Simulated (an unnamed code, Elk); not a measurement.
Files that Elk wrote for InP, in atomic units. Method: DFT, PBE, all-electron APW+lo, Dirac cores, scalar-relativistic bands (Elk 11.2.3 with local patches).

```xyz
2
Lattice="0.0000 2.9305 2.9305 2.9305 0.0000 2.9305 2.9305 2.9305 0.0000" Properties=species:S:1:pos:R:3 pbc="T T T"
In    0.0000    0.0000    0.0000
P     4.3957    4.3957    4.3957
```

The cell is COD entry 1010146, as deposited and not checked against the literature; nothing was relaxed. It is an old determination, and later ones may differ.

The runs use a Γ-centred 10×10×10 k mesh, Fermi–Dirac smearing of 0.0816 eV, R·Kmax = 8 on the mean sphere radius, lmax = 10, no spin polarisation; Elk's stock basis has no local orbital for empty d or f shells, so empty levels can lie too high; the unnamed code's LAPW agrees with Elk's plain run of this crystal within 0.15 eV in the gap (where the two part, Elk's levels and gaps are left out).

EVALCORE.OUT

```
Species :    1 (In), atom :    1
 n =  1, l =  0, k =  1 :   -1018.984431    
 n =  2, l =  0, k =  1 :   -152.2409894    
 n =  2, l =  1, k =  1 :   -141.9471461    
 n =  2, l =  1, k =  2 :   -134.1971258    
 n =  3, l =  0, k =  1 :   -28.61291906    
 n =  3, l =  1, k =  1 :   -24.45956939    
 n =  3, l =  1, k =  2 :   -23.05960534    
 n =  3, l =  2, k =  2 :   -15.71633969    
 n =  3, l =  2, k =  3 :   -15.42950596    
 n =  4, l =  0, k =  1 :   -4.050822433    
Species :    2 (P), atom :    1
 n =  1, l =  0, k =  1 :   -76.17050281    
 n =  2, l =  0, k =  1 :   -5.985966653    
 n =  2, l =  1, k =  1 :   -4.188562129    
 n =  2, l =  1, k =  2 :   -4.154905124
```

LINENGY.OUT

```
Species : 1 (In), atom : 1
 APW functions :
  l = 0, energy derivative = 0 :   0.1500000000    
  l = 1, energy derivative = 0 :   0.1500000000    
  l = 2, energy derivative = 0 :   0.1500000000    
  l = 3, energy derivative = 0 :   0.1500000000    
  l = 4, energy derivative = 0 :   0.1500000000    
  l = 5, energy derivative = 0 :   0.1500000000    
  l = 6, energy derivative = 0 :   0.1500000000    
  l = 7, energy derivative = 0 :   0.1500000000    
  l = 8, energy derivative = 0 :   0.1500000000    
  l = 9, energy derivative = 0 :   0.1500000000    
  l = 10, energy derivative = 0 :   0.1500000000    
 local-orbital functions :
  l.o. = 1, l = 0, energy derivative = 0 :   0.1500000000    
  l.o. = 1, l = 0, energy derivative = 1 :   0.1500000000    
  l.o. = 2, l = 1, energy derivative = 0 :   0.1500000000    
  l.o. = 2, l = 1, energy derivative = 1 :   0.1500000000    
  l.o. = 3, l = 2, energy derivative = 0 :   0.1500000000    
  l.o. = 3, l = 2, energy derivative = 1 :   0.1500000000    
  l.o. = 4, l = 1, energy derivative = 0 :   0.1500000000    
  l.o. = 4, l = 1, energy derivative = 0 :   -2.524916493    
  l.o. = 5, l = 2, energy derivative = 0 :   0.1500000000    
  l.o. = 5, l = 2, energy derivative = 0 :  -0.3296726017    
Species : 2 (P), atom : 1
 APW functions :
  l = 0, energy derivative = 0 :   0.1500000000    
  l = 1, energy derivative = 0 :   0.1500000000    
  l = 2, energy derivative = 0 :   0.1500000000    
  l = 3, energy derivative = 0 :   0.1500000000    
  l = 4, energy derivative = 0 :   0.1500000000    
  l = 5, energy derivative = 0 :   0.1500000000    
  l = 6, energy derivative = 0 :   0.1500000000    
  l = 7, energy derivative = 0 :   0.1500000000    
  l = 8, energy derivative = 0 :   0.1500000000    
  l = 9, energy derivative = 0 :   0.1500000000    
  l = 10, energy derivative = 0 :   0.1500000000    
 local-orbital functions :
  l.o. = 1, l = 0, energy derivative = 0 :   0.1500000000    
  l.o. = 1, l = 0, energy derivative = 1 :   0.1500000000    
  l.o. = 2, l = 1, energy derivative = 0 :   0.1500000000    
  l.o. = 2, l = 1, energy derivative = 1 :   0.1500000000    
  l.o. = 3, l = 0, energy derivative = 0 :   0.1500000000    
  l.o. = 3, l = 0, energy derivative = 0 :   0.2952821598
```

Q: The reference level, the valence-band top, lies at 0.17410 Ha. How far below it, in eV, is the 1s level of the first atom?

A: 27732.7 eV.

Wall time of the runs with 2 atoms in the input: unnamed code, 30 s. They ran on one thread (processor not recorded). The unnamed code was a development build.
